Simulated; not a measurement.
Here is an input file for Ba2ZrTiO6, space group Fm-3m. Write the same calculation for the Python package.

```yaml
crystal:
  lattice: { a: 5.864339, b: 5.864339, c: 5.864339, alpha: 60.0, beta: 60.0, gamma: 60.0 }
  atoms:
    - { symbol: Ba, position: [0.25, 0.25, 0.25] }
    - { symbol: Ba, position: [0.75, 0.75, 0.75] }
    - { symbol: Zr, position: [0.5, 0.5, 0.5] }
    - { symbol: Ti, position: [0.0, 0.0, 0.0] }
    - { symbol: O, position: [0.24252, 0.75748, 0.24252] }
    - { symbol: O, position: [0.24252, 0.24252, 0.75748] }
    - { symbol: O, position: [0.75748, 0.24252, 0.24252] }
    - { symbol: O, position: [0.75748, 0.24252, 0.75748] }
    - { symbol: O, position: [0.75748, 0.75748, 0.24252] }
    - { symbol: O, position: [0.24252, 0.75748, 0.75748] }
kpoints:
  mp_grid: { grid: [4, 4, 4] }
hamiltonian:
  xc: pbe
scf:
  occupations: { method: fixed }
output:
  write_potential: true
  eigenvalues: true
```

The program run on that file:
```console
$ dft run input.yaml --threads 1 --pin off --max-ram 3072MiB --backend cpu --events-out ev --progress --plain --runs-dir out
Engine: dft, aarch64-unknown-linux-gnu
Pseudopotentials: kind: paw
Pseudopotential: Ba, paw, valence charge 10, recommended cutoff 420 eV (normal), Ba.paw
Pseudopotential: Zr, paw, valence charge 12, recommended cutoff 420 eV (normal), Zr.paw
Pseudopotential: Ti, paw, valence charge 12, recommended cutoff 420 eV (normal), Ti.paw
Pseudopotential: O, paw, valence charge 6, recommended cutoff 420 eV (normal), O.paw
Functional definition: PBE
  parameter kappa = 0.804
  parameter beta = 0.06672455060314922
  exchange = pbe_x(kappa = kappa, mu = beta*pi^2/3)
  correlation = pbe_c(beta = beta)
Crystal: 10 atoms, lattice volume = 142.607 Å³
Basis set: ecut = 420 eV, 2741 PW (Γ)
Bands: 50, of which v1, the nominal top of the filled ones, is band 40 counted from 1 (39 counted from 0)
Symmetry: 48 space group operations
Space group: Fm-3m (ITA 225), of the structure as read, at distance tolerance 5.2e-5 Å
k-points: 8 of 64
Non-local potential: Ba, projectors of the file, l = 0: 3, l = 1: 2, l = 2: 2, l = 3: 2
Non-local potential: Zr, projectors of the file, l = 0: 3, l = 1: 2, l = 2: 2, l = 3: 2
Non-local potential: Ti, projectors of the file, l = 0: 3, l = 1: 2, l = 2: 3, l = 3: 1
Non-local potential: O, projectors of the file, l = 0: 2, l = 1: 2, l = 2: 1
PAW form: soft (Blöchl's): semilocal exchange-correlation on the pseudo side does not see the compensation charge
PAW one-centre angular grid: Ba, 194 points (default); XC on 64 Gauss nodes
PAW one-centre angular grid: Zr, 590 points (default); XC on 64 Gauss nodes
PAW one-centre angular grid: Ti, 590 points (default); XC on 64 Gauss nodes
PAW one-centre angular grid: O, 110 points (default); XC on 64 Gauss nodes
Initial density: superposition of atomic densities (neutral atoms: chi_scale 0, normalization atom), corrected by the library's trained network
Initial wavefunctions: pseudopotential atomic-orbital guess
Functional: x = pbe(κ = 0.804, μ = 0.2195149727645171), c = pbe(β = 0.06672455060314922)
SCF iter   1: F=—  HF=-22004.254157 eV  |F-HF|=—  |Δ(HF+E_count)|=         —  Δρ=1.57e-3  dr2=5.87e-3  ethr=1.77e-3  ⟨swp⟩=4.8  Hψ=1481  notcnv=0  defer=53
preconditioner: auto → Resta (q_TF=auto, 2.478 Å⁻¹)  ε∞=4.5  [insulator: Δε(μ)=2.285 eV  Ē_g=13.903 eV  n_scr=26 (ndim 8)  ℏωp=26.0 eV  f_vac=0.000  ε∞_Penn≈4.5]
SCF iter   2: F=—  HF=-22004.253052 eV  |F-HF|=—  |Δ(HF+E_count)|=   1.10e-3  Δρ=9.84e-4  dr2=1.38e-3  ethr=7.33e-6  ⟨swp⟩=2.9  Hψ=821  notcnv=0  defer=60
SCF iter   3: F=—  HF=-22004.252943 eV  |F-HF|=—  |Δ(HF+E_count)|=   1.09e-4  Δρ=3.72e-4  dr2=8.59e-5  ethr=1.72e-6  ⟨swp⟩=2.0  Hψ=712  notcnv=0  defer=59
SCF iter   4: F=—  HF=-22004.253074 eV  |F-HF|=—  |Δ(HF+E_count)|=   1.31e-4  Δρ=1.40e-4  dr2=1.14e-5  ethr=1.07e-7  ⟨swp⟩=2.0  Hψ=698  notcnv=0  defer=50
SCF iter   5: F=—  HF=-22004.253094 eV  |F-HF|=—  |Δ(HF+E_count)|=   1.95e-5  Δρ=3.63e-5  dr2=8.51e-7  ethr=1.43e-8  ⟨swp⟩=2.4  Hψ=659  notcnv=0  defer=57
SCF iter   6: F=-22004.253095 eV  HF=-22004.253095 eV  |F-HF|=5.47e-8  |Δ(HF+E_count)|=   1.66e-6  Δρ=5.81e-6  dr2=5.92e-8  ethr=1.25e-10  ⟨swp⟩=12.0  Hψ=1905  notcnv=0
SCF 1 converged in 6 iterations: F = -22004.253095 eV  dr2 = 5.92e-8
  greatest PAW one-centre occupation: 0.999 electrons in one spin orbital (limit 2), on the Ti atom at site 3 (counted from 0), in its partial waves of l = 0
SCF converged after 6 iterations
Free energy (F): -22004.253095 eV
Harris-Foulkes:  -22004.253095 eV  (|F-HF|=5.47e-8)
Internal energy: -22004.253095 eV  (E = F + TS)
E sigma→0 (E₀):  -22004.253095 eV
Fermi energy:    9.616729 eV
--- Per-component energies (eV) ---
  E_band       = -271.664897
  E_kinetic    = 1994.663324
  E_local      = -4142.748023  (includes V_loc(G=0)·N_el)
  E_nonlocal   = 478.655613
  E_hartree    = 1542.378995
  E_xc         = -1045.328723
  E_vxc        = -1158.603329  (∫ρ·V_xc dr)
  E_paw        = -15395.701290  (= ΣΔE_a)
  E_vpaw       = -528.416298  (= ΣTr[D̂ρ^β])
  E_aug_tail   = 0.014916  (compensation charges beyond the density's cutoff)
  E_ewald      = -5436.187907
  E_smearing   = -0.000000  (= −TS)
  E_closure    = 0.000000  (closes the sum)
  Σ components = -22004.253095   (vs F -22004.253095, Δ=0.00e0)
--- Band table (eV; the first three rows and the last of 8) ---
  k-point 0: bands = ["-46.8792", "-37.9148", "-23.1019", "-23.1019", "-23.1019", "-16.1104", "-16.1104", "-16.1104", "-15.4260", "-15.2711", "-6.9336", "-6.4236", "-6.4236", "-5.9380", "-5.9380", "-5.9380", "-1.1079", "-1.1079", "-1.1079", "-0.5800", "-0.5800", "-0.5800", "5.6853", "5.9520", "5.9520", "7.1657", "7.1657", "7.1657", "7.7073", "7.7073", "7.7073", "8.6141", "8.6141", "8.6141", "9.3988", "9.3988", "9.3988", "9.6167", "9.6167", "9.6167", "11.9217", "11.9217", "11.9217", "14.3749", "14.3749", "14.5882", "14.5882", "14.8539", "14.8539", "14.8539"]
  k-point 1: bands = ["-46.8792", "-37.9148", "-23.1021", "-23.1019", "-23.1019", "-16.1273", "-16.1111", "-16.1111", "-15.3839", "-15.2874", "-6.8728", "-6.3937", "-6.3937", "-6.1795", "-5.9966", "-5.9966", "-0.9690", "-0.9690", "-0.7715", "-0.5907", "-0.5907", "-0.4259", "6.0096", "6.2071", "6.2071", "6.8394", "7.1835", "7.1835", "7.1879", "7.5144", "7.5144", "8.0605", "8.0605", "8.6051", "8.7467", "9.0962", "9.0962", "9.3029", "9.3029", "9.4567", "12.3523", "12.4101", "12.4101", "14.5883", "14.5883", "14.6060", "14.9742", "14.9742", "15.2559", "15.2559"]
  k-point 2: bands = ["-46.8792", "-37.9148", "-23.1023", "-23.1019", "-23.1019", "-16.1419", "-16.1117", "-16.1117", "-15.3396", "-15.3081", "-6.6209", "-6.6025", "-6.3521", "-6.3521", "-6.0663", "-6.0663", "-0.7156", "-0.7156", "-0.7138", "-0.7138", "-0.3416", "-0.3365", "6.3135", "6.4691", "6.7283", "6.7283", "7.0245", "7.0245", "7.1834", "7.3197", "7.3197", "7.4705", "7.4844", "7.4844", "8.9055", "8.9055", "8.9813", "8.9813", "9.0451", "9.1309", "12.8637", "12.8868", "12.8868", "14.2407", "14.2407", "14.3756", "15.5933", "15.5933", "16.5142", "16.5142"]
  k-point 7: bands = ["-46.8792", "-37.9148", "-23.1023", "-23.1023", "-23.1020", "-16.1297", "-16.1297", "-16.1132", "-15.3154", "-15.3154", "-6.9273", "-6.7316", "-6.3631", "-6.1566", "-5.9826", "-5.9826", "-0.5756", "-0.5756", "-0.5048", "-0.5038", "-0.4194", "-0.4174", "5.7219", "5.9576", "6.4611", "6.4611", "6.6332", "6.9245", "7.2952", "7.2952", "7.4198", "7.6647", "8.2836", "8.2836", "8.5248", "8.5887", "8.6332", "8.6332", "9.1842", "9.1842", "12.7440", "12.7440", "13.1680", "14.6028", "14.6028", "14.7564", "14.7919", "15.0936", "16.7503", "16.7503"]
```

`scf.py`:
```python
# -*- coding: utf-8 -*-
"""Self-consistent field of Ba2ZrTiO6 at the given structure."""

import dft
import numpy as np

config = {
    "xc": "pbe",
    "smearing": "Fixed",
}

system = (
    dft.Lattice.from_parameters(5.864339, 5.864339, 5.864339, alpha=60.0, beta=60.0, gamma=60.0)
    .atom("Ba", (0.25, 0.25, 0.25))
    .atom("Ba", (0.75, 0.75, 0.75))
    .atom("Zr", (0.5, 0.5, 0.5))
    .atom("Ti", (0.0, 0.0, 0.0))
    .atom("O", (0.24252, 0.75748, 0.24252))
    .atom("O", (0.24252, 0.24252, 0.75748))
    .atom("O", (0.75748, 0.24252, 0.24252))
    .atom("O", (0.75748, 0.24252, 0.75748))
    .atom("O", (0.75748, 0.75748, 0.24252))
    .atom("O", (0.24252, 0.75748, 0.75748))
)

# functional, basis and sampling
setup = (
    system.calculation()
    .functional(config["xc"])
    .kpoints(4)
    .occupations(config["smearing"])
    .potential()
    .band_table()
)
planned = setup.session().plan(threads=1)
facts = planned.describe()
print("plan:", facts["n_bands"], "bands,", len(facts["kpoints_frac"]), "k-points, plane waves", facts["n_pw_range"], "grid", facts["fft_dense"])
result = planned.execute()
rep = result.report

n_atoms = len(rep["lattice"]["sites"])
print("F =", round(rep["free_energy_ev"], 4), "eV for", n_atoms, "atoms")
print("E(sigma -> 0) =", round(rep["energy_sigma0_ev"], 4), "eV, TS =", round(rep["entropy_ts_ev"], 5), "eV")
print("closed by", rep["closed_by"], "after", rep["n_iterations"], "iterations")

v = result.potential()
line = v.v_es_ev.mean(axis=(0, 1))
print("planar mean of the electrostatic potential along the third grid axis (eV):")
print(np.round(line[:: max(len(line) // 12, 1)], 3))

print(setup.to_python())

table = np.array(rep["eigenvalues_ev"]) - rep["fermi_energy_ev"]
filling = np.array(rep["occupations"])
weights = np.tile(rep["kweights"], len(table) // len(rep["kweights"]))
print("band   lowest  highest (eV from E_F)  electrons")
for band in range(table.shape[1]):
    if table[:, band].max() > -8:
        print(f"{band + 1:4d} {table[:, band].min():8.3f} {table[:, band].max():8.3f} {weights @ filling[:, band]:18.4f}")
print("electrons counted from the table:", round(float(weights @ filling.sum(axis=1)), 5))
```

`python scf.py` gives:
```text
DeckWarning: basis.ecutwfc = 420 eV, auto-derived from the records' recommended cutoffs: set by Ba (normal level)
plan: 50 bands, 8 k-points, plane waves [2741, 2788] grid [40, 40, 40]
F = -22004.2531 eV for 10 atoms
E(sigma -> 0) = -22004.2531 eV, TS = 0.0 eV
closed by deck_thresholds after 6 iterations
planar mean of the electrostatic potential along the third grid axis (eV):
[8.385 7.86  4.872 1.955 2.866 5.831 5.991 5.933 6.179 3.86  1.749 3.68
 7.327 8.323]
(
    az.Lattice.from_parameters(5.864339, 5.864339, 5.864339, alpha=60.0, beta=60.0, gamma=60.0)
    .atom("Ba", (0.25, 0.25, 0.25))
    .atom("Ba", (0.75, 0.75, 0.75))
    .atom("Zr", (0.5, 0.5, 0.5))
    .atom("Ti", (0.0, 0.0, 0.0))
    .atom("O", (0.24252, 0.75748, 0.24252))
    .atom("O", (0.24252, 0.24252, 0.75748))
    .atom("O", (0.75748, 0.24252, 0.24252))
    .atom("O", (0.75748, 0.24252, 0.75748))
    .atom("O", (0.75748, 0.75748, 0.24252))
    .atom("O", (0.24252, 0.75748, 0.75748))
    .calculation()
    .kpoints(4, 4, 4)
    .functional("pbe")
    .occupations(method="fixed")
    .potential()
    .band_table(publish=True)
)

band   lowest  highest (eV from E_F)  electrons
  23   -3.993   -3.303             2.0000
  24   -3.729   -3.070             2.0000
  25   -3.679   -2.888             2.0000
  26   -3.637   -2.451             2.0000
  27   -2.984   -2.416             2.0000
  28   -2.692   -2.378             2.0000
  29   -2.497   -1.909             2.0000
  30   -2.407   -1.909             2.0000
  31   -2.297   -1.893             2.0000
  32   -2.146   -1.003             2.0000
  33   -2.132   -1.003             2.0000
  34   -2.132   -1.003             2.0000
  35   -1.210   -0.218             2.0000
  36   -1.028   -0.218             2.0000
  37   -0.983   -0.218             2.0000
  38   -0.983   -0.000             2.0000
  39   -0.752   -0.000             2.0000
  40   -0.486    0.000             2.0000
  41    2.305    3.247             0.0000
  42    2.305    3.552             0.0000
  43    2.305    3.552             0.0000
  44    4.624    4.986             0.0000
  45    4.624    5.185             0.0000
  46    4.759    5.185             0.0000
  47    4.971    5.977             0.0000
  48    5.218    5.977             0.0000
  49    5.237    7.134             0.0000
  50    5.237    7.134             0.0000
electrons counted from the table: 80.0
```
(Warnings from the package without file and line.)

Caveats:
- Absolute energies stand on the zero of these potentials, so only differences at equal settings mean something. A total without «per atom» is that of the cell as typed.
- No spin polarisation was allowed.
- The computed bands are complete only to about 5.2 eV above the Fermi level.
- Under fixed occupations the level called the Fermi level is the highest filled one on the SCF mesh; off the mesh a filled band can lie a little above it.
- This cell is a computed structure, which may not be the phase found in nature.
- Gaps and levels are Kohn-Sham values on a finite set of k-points, without spin-orbit coupling.
- It ran for 5.2 s on 1 thread of Arm Neoverse V1, with other jobs on the host, peak memory 0.48 GiB.

(A comment or docstring line of the script was reworded after the run, the code is as it ran; lines on the test bed's own set-up are left out of the output.)
